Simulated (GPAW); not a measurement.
Runs of GPAW 26.7.0 on AgBr. The structure is cubic, space group Fm-3m (No. 225). The conventional cell has a = 5.740 Å, b = 5.740 Å, c = 5.740 Å, α = 90.00°, β = 90.00°, γ = 90.00°. Around Ag (site symmetry m-3m) lie 6 Br at 2.87 Å. Br (site symmetry m-3m) is surrounded by 6 Ag at 2.87 Å. 

```tsv
task	level	potentials or basis	spin	cell	k mesh	smearing	band path	band points	optimizer	fmax	max steps	gap on the mesh (eV)	pressure (GPa)	relaxed volume (Å³/atom)
band structure	revPBE	the program's PAW data sets (release 1.2.1) made for this functional, pw	off	as given	8 × 8 × 8	fermi-dirac 0.05 eV	GXWKGLUWLK,UX	60	-	-	-	0.78	4.5	-
relaxation of cell and atoms	LDA	the program's PAW data sets (release 1.2.1) made for this functional, pw	off	relaxed	8 × 8 × 8	fermi-dirac 0.05 eV	-	-	BFGS	0.05 eV/Å	40	0.37	-0.1	21.90
band structure	PBE	GPAW PAW data sets (gpaw-data 1.2.1), pw	SOC, no magnetisation	as given	6 × 6 × 6	fermi-dirac 0.05 eV	GXWKGLUWLK,UX	80	-	-	-	(b)	2.5	-
band structure	PBEsol	PAW data sets generated in the run's folder for this functional, pw	SOC, no magnetisation	as given	6 × 6 × 6	fermi-dirac 0.05 eV	GXWKGLUWLK,UX	80	-	-	-	0.40	-1.4	-
single point	PBE	GPAW PAW data sets (gpaw-data 1.2.1), pw	off	as given	8 × 8 × 8	gaussian 0.03 eV	-	-	-	-	-	0.66	2.5	-
single point	PBE	GPAW PAW data sets (gpaw-data 1.2.1), pw	off	as given	8 × 8 × 8	gaussian 0.1 eV	-	-	-	-	-	0.66	2.5	-
relaxation of cell and atoms	PBE	GPAW PAW data sets (gpaw-data 1.2.1), pw	off	relaxed	8 × 8 × 8	fermi-dirac 0.05 eV	-	-	BFGS	0.05 eV/Å	60	0.67	0.2	(a)
relaxation of cell and atoms	revPBE	the program's PAW data sets (release 1.2.1) made for this functional, pw	off	relaxed	8 × 8 × 8	fermi-dirac 0.05 eV	-	-	LBFGS	0.05 eV/Å	40	0.84	0.1	26.33
```

Alike in all rows: cutoff (eV) 600.

Estimate the missing entries.

(a) 24.89; (b) 0.56.

Caveats: the real-space grid changes only in steps as the cell moves (some runs); spin-orbit coupling was added after a scalar SCF, so levels and gaps hold it while energy, forces, pressure and moments don't (some runs); this program's spin-orbit splittings come out too wide for heavy elements (some runs); the volume moved by +11 % from the deposited cell, more than functionals usually miss (some runs).

A k mesh can miss the band edges, and rows without SOC leave out spin-orbit coupling on Ag, Br.

Wall-clock times with 2 atoms in the input: PBE single point (2 runs), 19 s each; PBE band structure, 46 s; revPBE band structure, 46 s; PBEsol band structure, 50 s; PBE cell relaxation, 60 s; LDA cell relaxation, 75 s; revPBE cell relaxation, 83 s. They ran on one thread of Arm Neoverse V1. Each time covers all that its run computed. The hosts were shared, so the times are rough.
